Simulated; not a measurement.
# WN: pressure against volume

WN, Fm-3m, a = 4.352 Å. The structure is a COD entry; whether it is the stable form wasn't checked. The program: PBE, PAW, 420 eV, Γ-centred 16×16×16 mesh on 2 atoms, Gaussian smearing 0.10 eV; no spin polarisation. Symmetry fixes shape and atoms, so the cell is only scaled; pressure is positive in compression.

```tsv
V (Å³/atom)	P (GPa)
9.068	60.32
9.377	41.28
9.687	25.18
9.996	11.55
10.305	0.00
10.614	?
10.923	-18.03
11.335	-27.09
```

Q: Take V0 = 10.305 Å³/atom, fit the third-order Birch–Murnaghan form to the other rows, and predict the missing pressure.

A: With the Eulerian strain f = ½[(V0/V)^(2/3) − 1] and y = P/[3f(1 + 2f)^(5/2)], the form is the line y = B0 + 1.5 B0 (B0′ − 4) f. Rows (f, y): 0.04450, 365.1; 0.03247, 362.1; 0.02105, 359.7; 0.01025, 357.0; -0.01904, 347.8; -0.03077, 344.0. Means f = 0.009743, y = 355.95; Σ(Δf)² = 0.004322, ΣΔfΔy = 1.219; the slope is their ratio. y = 353.2 + 282.1 f GPa, so B0 = 353.2 GPa and B0′ = 4 + 2 × (282.1)/(3 × 353.2) = 4.53. At V = 10.614, f = -0.00975, y = 350.45 and P = -9.76 GPa. The run gave -9.77 GPa, so the fit is 0.01 GPa too high, within the rms miss on the fitted rows (0.05 GPa).

Spin polarisation was left out, and a magnetic state may lie lower. Spin–orbit coupling is left out, which can shift energies with elements as heavy as these.

Cost: 8 runs of about 0.56 core-minutes in all, on Arm Neoverse V1 (shared hosts).